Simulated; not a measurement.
The following input was run with an electronic-structure code.

```yaml
crystal:
  lattice:
    - [3.0557368852, -3.0650927643, 0.0]
    - [3.0557368852, 3.0650927643, 0.0]
    - [0.0, 0.0, 4.1900087433]
  atoms:
    - { symbol: Rb, position: [0.0, 0.0, 0.0] }
    - { symbol: B, position: [0.5, 0.5, 0.5] }
    - { symbol: H, position: [0.7294311375, 0.5002633632, 0.6665224585] }
    - { symbol: H, position: [0.2705688625, 0.4997366368, 0.6665224585] }
    - { symbol: H, position: [0.4997366368, 0.2705688625, 0.3334775415] }
    - { symbol: H, position: [0.5002633632, 0.7294311375, 0.3334775415] }
basis:
  ecutwfc: 420
kpoints:
  mp_grid: { grid: [6, 6, 6] }
hamiltonian:
  xc: pbe
scf:
  occupations: { method: gaussian, width: 0.02 }
output:
  forces: true
  stress: true
  eigenvalues: true
  write_density: true
  write_potential: true
  elf: true
  volumetric_format: npy
relax:
  adjacent_minimum: "off"
  f_tol: 0.01
  max_steps: 30
  cell: { stress_tol: 0.1, fix: [volume] }
```

Run as
```bash
dft run input.yaml --threads 1 --pin off --max-ram 2560MiB --backend cpu --events-out ev --progress --plain --runs-dir out
```

These are results of DFT PBE, scalar-relativistic, plane waves, PAW, not measurements.

Abridged output:

```
Pseudopotentials: kind: paw
Pseudopotential: Rb, paw, valence charge 9, recommended cutoff 420 eV (normal)
Pseudopotential: B, paw, valence charge 3, recommended cutoff 420 eV (normal)
Pseudopotential: H, paw, valence charge 1, recommended cutoff 420 eV (normal)
Functional definition: PBE
Crystal: 6 atoms, lattice volume = 78.488 Å³
Basis set: ecut = 420 eV, 1527 PW (Γ), exchange–correlation on 60×60×60 points (8 copies of the dense FFT grid, shifted against one another)
Bands: 14, of which v1, the nominal top of the filled ones, is band 8 counted from 1 (7 counted from 0)
Symmetry: 4 space group operations
Space group: C222 (ITA 21), of the structure as read, at distance tolerance 4.3e-5 Å
k-points: 52 of 216 (time reversal used)
Initial density: superposition of atomic densities (neutral atoms: chi_scale 0, normalization atom), corrected by the library's trained network
Initial wavefunctions: pseudopotential atomic-orbital guess
Functional: x = pbe(κ = 0.804, μ = 0.21951497), c = pbe(β = 0.06672455)
SCF iter   1: F=—  HF=-3488.819125 eV  |F-HF|=—  |Δ(HF+E_count)|=         —  Δρ=1.49e-3  dr2=2.91e-3  ethr=1.77e-3  ⟨swp⟩=6.4  Hψ=5155  notcnv=0
SCF iter   2: F=—  HF=-3488.819353 eV  |F-HF|=—  |Δ(HF+E_count)|=   2.29e-4  Δρ=6.40e-4  dr2=3.97e-4  ethr=1.82e-5  ⟨swp⟩=2.3  Hψ=1740  notcnv=0  defer=89
SCF iter   3: F=—  HF=-3488.819578 eV  |F-HF|=—  |Δ(HF+E_count)|=   2.25e-4  Δρ=2.89e-4  dr2=7.92e-5  ethr=2.48e-6  ⟨swp⟩=2.9  Hψ=1071  notcnv=0  defer=89
SCF iter   4: F=—  HF=-3488.819635 eV  |F-HF|=—  |Δ(HF+E_count)|=   5.69e-5  Δρ=4.59e-5  dr2=1.70e-6  ethr=4.95e-7  ⟨swp⟩=2.0  Hψ=1068  notcnv=0  defer=89
SCF iter   5: F=-3488.819638 eV  HF=-3488.819638 eV  |F-HF|=7.38e-8  |Δ(HF+E_count)|=   2.67e-6  Δρ=8.68e-6  dr2=6.53e-8  ethr=1.07e-8  ⟨swp⟩=2.2  Hψ=1013  notcnv=0  defer=89
SCF iter   6: F=-3488.819638 eV  HF=-3488.819638 eV  |F-HF|=1.04e-9  |Δ(HF+E_count)|=   9.47e-8  Δρ=9.30e-7  dr2=8.38e-10  ethr=4.08e-10  ⟨swp⟩=11.7  Hψ=5119  notcnv=0
SCF 1 converged in 6 iterations: F = -3488.819638 eV  dr2 = 8.38e-10
relax step   1: F+E_penalty+E_count = -3488.81963768 eV  Δ(F+E_penalty+E_count) = +0.000e0 eV  max|allowed force component| = 1.353e-1 eV/Å  Δτ_max = 0.0000 Å  P = +1.553 GPa  Ω = 78.488 Å³  fix = [volume]  reactions: volume +1.553 GPa (6 SCF iters, dr2 threshold 1.00e-7 eV, accepted)
Basis set: ecut = 420 eV, 1525 PW (Γ), exchange–correlation on 60×60×60 points (8 copies of the dense FFT grid, shifted against one another)
Initial density: handed on by an earlier stage of this run
Initial wavefunctions: those handed on with the density
SCF iter   1: F=—  HF=-3488.825170 eV  |F-HF|=—  |Δ(HF+E_count)|=         —  Δρ=1.67e-3  dr2=3.00e-3  ethr=2.04e-5  ⟨swp⟩=1.5  Hψ=4685  notcnv=0
SCF iter   2: F=—  HF=-3488.824254 eV  |F-HF|=—  |Δ(HF+E_count)|=   9.16e-4  Δρ=4.50e-4  dr2=1.31e-4  ethr=1.88e-5  ⟨swp⟩=2.0  Hψ=1154  notcnv=0
SCF iter   3: F=—  HF=-3488.824216 eV  |F-HF|=—  |Δ(HF+E_count)|=   3.80e-5  Δρ=1.16e-4  dr2=3.47e-6  ethr=8.16e-7  ⟨swp⟩=2.0  Hψ=900  notcnv=0
SCF iter   4: F=-3488.824218 eV  HF=-3488.824218 eV  |F-HF|=5.07e-9  |Δ(HF+E_count)|=   1.60e-6  Δρ=1.16e-5  dr2=8.18e-8  ethr=3.75e-9  ⟨swp⟩=11.9  Hψ=5843  notcnv=0
SCF 2 converged in 4 iterations: F = -3488.824218 eV  dr2 = 8.18e-8
relax step   2: F+E_penalty+E_count = -3488.82421774 eV  Δ(F+E_penalty+E_count) = -4.580e-3 eV  max|allowed force component| = 4.373e-2 eV/Å  Δτ_max = 0.0074 Å  P = +1.109 GPa  Ω = 78.488 Å³  energy of the carried Pulay correction = -3.042e-17 eV  fix = [volume]  reactions: volume +1.109 GPa (4 SCF iters, dr2 threshold 6.00e-7 eV, accepted)
SCF iter   1: F=—  HF=-3488.825032 eV  |F-HF|=—  |Δ(HF+E_count)|=         —  Δρ=8.30e-4  dr2=7.29e-4  ethr=4.92e-6  ⟨swp⟩=2.2  Hψ=4916  notcnv=0
SCF iter   2: F=—  HF=-3488.824814 eV  |F-HF|=—  |Δ(HF+E_count)|=   2.18e-4  Δρ=2.31e-4  dr2=3.16e-5  ethr=4.56e-6  ⟨swp⟩=2.0  Hψ=909  notcnv=0
SCF iter   3: F=—  HF=-3488.824800 eV  |F-HF|=—  |Δ(HF+E_count)|=   1.40e-5  Δρ=6.50e-5  dr2=1.21e-6  ethr=1.98e-7  ⟨swp⟩=2.0  Hψ=900  notcnv=0
SCF iter   4: F=-3488.824800 eV  HF=-3488.824800 eV  |F-HF|=9.57e-9  |Δ(HF+E_count)|=   3.80e-7  Δρ=4.86e-6  dr2=1.99e-8  ethr=7.47e-10  ⟨swp⟩=11.2  Hψ=5597  notcnv=0
SCF 3 converged in 4 iterations: F = -3488.824800 eV  dr2 = 1.99e-8
relax step   3: F+E_penalty+E_count = -3488.82480002 eV  Δ(F+E_penalty+E_count) = -5.823e-4 eV  max|allowed force component| = 1.289e-3 eV/Å  Δτ_max = 0.0038 Å  P = +0.894 GPa  Ω = 78.488 Å³  fix = [volume]  reactions: volume +0.894 GPa (4 SCF iters, dr2 threshold 1.20e-7 eV, accepted)
Initial wavefunctions: pseudopotential atomic-orbital guess (no wavefunctions were taken with the density)
SCF iter   1: F=—  HF=-3488.824736 eV  |F-HF|=—  |Δ(HF+E_count)|=         —  Δρ=4.97e-5  dr2=6.20e-8  ethr=3.86e-7  ⟨swp⟩=3.4  Hψ=7277  notcnv=0
SCF iter   2: F=—  HF=-3488.824789 eV  |F-HF|=—  |Δ(HF+E_count)|=   5.29e-5  Δρ=2.51e-5  dr2=1.90e-8  ethr=3.88e-10  ⟨swp⟩=2.7  Hψ=1344  notcnv=0
SCF iter   3: F=—  HF=-3488.824813 eV  |F-HF|=—  |Δ(HF+E_count)|=   2.38e-5  Δρ=8.57e-7  dr2=6.77e-10  ethr=1.19e-10  ⟨swp⟩=2.0  Hψ=1091  notcnv=0
SCF iter   4: F=-3488.824813 eV  HF=-3488.824813 eV  |F-HF|=1.14e-8  |Δ(HF+E_count)|=   1.01e-8  Δρ=6.36e-7  dr2=9.18e-11  ethr=1.50e-12  ⟨swp⟩=7.9  Hψ=3646  notcnv=0
SCF 4 converged in 4 iterations: F = -3488.824813 eV  dr2 = 9.18e-11
SCF converged after 4 iterations
Free energy (F): -3488.824813 eV
Harris-Foulkes:  -3488.824813 eV  (|F-HF|=1.14e-8)
Internal energy: -3488.824813 eV  (E = F + TS)
E sigma→0 (E₀):  -3488.824813 eV
Fermi energy:    2.812125 eV
--- Per-component energies (eV) ---
  E_band       = -117.203071
  E_kinetic    = 298.633105
  E_local      = -679.591420  (includes V_loc(G=0)·N_el)
  E_nonlocal   = 190.968826
  E_hartree    = 169.146504
  E_xc         = -200.017432
  E_vxc        = -223.026402  (∫ρ·V_xc dr)
  E_paw        = -2698.891844  (= ΣΔE_a)
  E_vpaw       = -42.475001  (= ΣTr[D̂ρ^β])
  E_aug_tail   = -0.005209  (compensation charges beyond the density's cutoff)
  E_ewald      = -569.067343
  E_smearing   =  0.000000  (= −TS)
--- Forces (eV/Å), atoms counted from 1 ---
  atom   1  Rb     0.00000000     0.00000000     0.00000000
  atom   2  B      0.00000000     0.00000000     0.00000000
  atom   3  H      0.00070854    -0.00068886     0.00135110
  atom   4  H     -0.00070854     0.00068886     0.00135110
  atom   5  H     -0.00070854    -0.00068886    -0.00135110
  atom   6  H      0.00070854     0.00068886    -0.00135110
--- Stress (GPa, compression-positive) ---
        0.908239       0.000000       0.000000
        0.000000       0.888883       0.000000
        0.000000       0.000000       0.883115
  P = ⅓ Tr σ = 0.8934 GPa (8.934 kbar)
--- Band table (eV; the first three rows and the last of 52) ---
  k-point 0: bands = ["-24.5780", "-8.5937", "-8.5934", "-8.5932", "-6.2083", "-0.5498", "-0.1729", "-0.1703", "5.8563", "6.0421", "6.5316", "9.9030", "9.9141", "10.1854"]
  k-point 1: bands = ["-24.5739", "-8.7030", "-8.5839", "-8.5838", "-6.0585", "-0.8454", "-0.1700", "-0.1679", "5.8189", "6.4682", "7.1656", "9.6360", "9.6425", "10.3099"]
  k-point 2: bands = ["-24.5658", "-8.8999", "-8.5648", "-8.5648", "-5.7514", "-1.4224", "-0.1656", "-0.1641", "6.2355", "7.4752", "7.9957", "9.1981", "9.2662", "9.2696"]
  k-point 51: bands = ["-24.5410", "-8.7993", "-8.7529", "-8.7521", "-5.2552", "-1.3590", "-1.3570", "-1.0069", "7.5587", "7.5696", "8.9605", "9.6055", "9.6178", "9.6228"]
--- Relaxed structure (3 steps of the walk, 3 accepted, 1 SCFs on fresh bases) ---
  F+E_penalty+E_count = -3488.82481288 eV   max|allowed force component| = 1.351e-3 eV/Å   (the final SCF, on the basis selected at the relaxed cell)
  cell:  # Å, volume = 78.4882 Å³
    - [3.06241699, -3.06741391, 0.0]
    - [3.06241699, 3.06741391, 0.0]
    - [0.0, 0.0, 4.17770529]
  atoms:
    - { symbol: Rb, position: [0.0, 0.0, 0.0] }
    - { symbol: B, position: [0.49999999, 0.49999999, 0.49999999] }
    - { symbol: H, position: [0.73122142, 0.50013573, 0.66842642] }
    - { symbol: H, position: [0.26877857, 0.49986426, 0.66842642] }
    - { symbol: H, position: [0.49986426, 0.26877857, 0.33157357] }
    - { symbol: H, position: [0.50013573, 0.73122142, 0.33157357] }
```

The relaxation met its thresholds.

It took 22 s on 1 thread of Arm Neoverse V2, with other jobs on the host, peak memory 0.36 GiB.